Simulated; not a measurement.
## TiMo under changes of volume

One of the cells (15.989 Å³/atom); the others are scaled copies at fixed shape and fractional positions:

```
Mo Ti
1.0
     1.59357   -2.36042    0.00000
     1.59357    2.36042    0.00000
     0.00000    0.00000    4.25072
Mo Ti
1 1
Direct
  0.00000 0.00000 0.00000
  0.50000 0.50000 0.50000
```

The cell comes from a database or a generator and needn't be the stable form of this composition.

- Program: an electronic-structure code
- Functional: PBE0
- Potentials or basis: built-in PAW
- Cutoff: 420 eV (not typed: the program's choice for these potentials)
- k mesh: 6 × 6 × 4
- Occupations: fermi-dirac, width 0.05 eV
- Spin: no spin polarisation

| volume (Å³/atom) | energy over the lowest point (meV/atom) | pressure (GPa) |
| --- | --- | --- |
| 15.030 | 16.79 | 8.2 |
| 15.350 | 5.23 | 3.5 |
| 15.669 | 0.00 | -0.1 |
| 15.989 | 4.07 | -3.9 |
| 16.309 | 15.39 | -7.4 |
| 16.629 | ? | ? |
| 16.948 | 57.49 | -13.5 |

Problem. What does the run at 16.629 Å³/atom give?

Solution. Energy over the lowest point 33.40 meV/atom; pressure -10.6 GPa.

Worked out: A Birch-Murnaghan fit of order 3 (a polynomial in V^(-2/3)) to the other rows has its minimum at 15.68 Å³/atom with B0 = V·E''(V) = 190 GPa (rough, since the energies scatter) at fixed shape and positions, which overstates the stiffness. It gives 33.09 meV/atom at 16.629 Å³/atom, against the run's 33.40, and -dE/dV = -10.7 GPa, against -10.6.

Energies are extrapolated to zero smearing.

Caveats: all runs use coarse meshes; the PAW data sets come from PBE, with cores solved anew for the run's functional, which leaves a small shift of forces and pressure; the thresholds are loose for stress.

Run times: 7 timed runs behind this (PBE0 single point; inputs of 2 atoms) took 1.9 to 2.8 min of wall time each (median 2.3 min), on 2 threads of Intel Xeon at 2.5 GHz (Skylake/Cascade Lake). Launch command: `dft run input.yaml --threads 2 --pin off --max-ram 5632MiB --backend cpu --events-out ev --progress --plain --runs-dir out`. The hosts were shared, so the times are rough. The program was a development build.
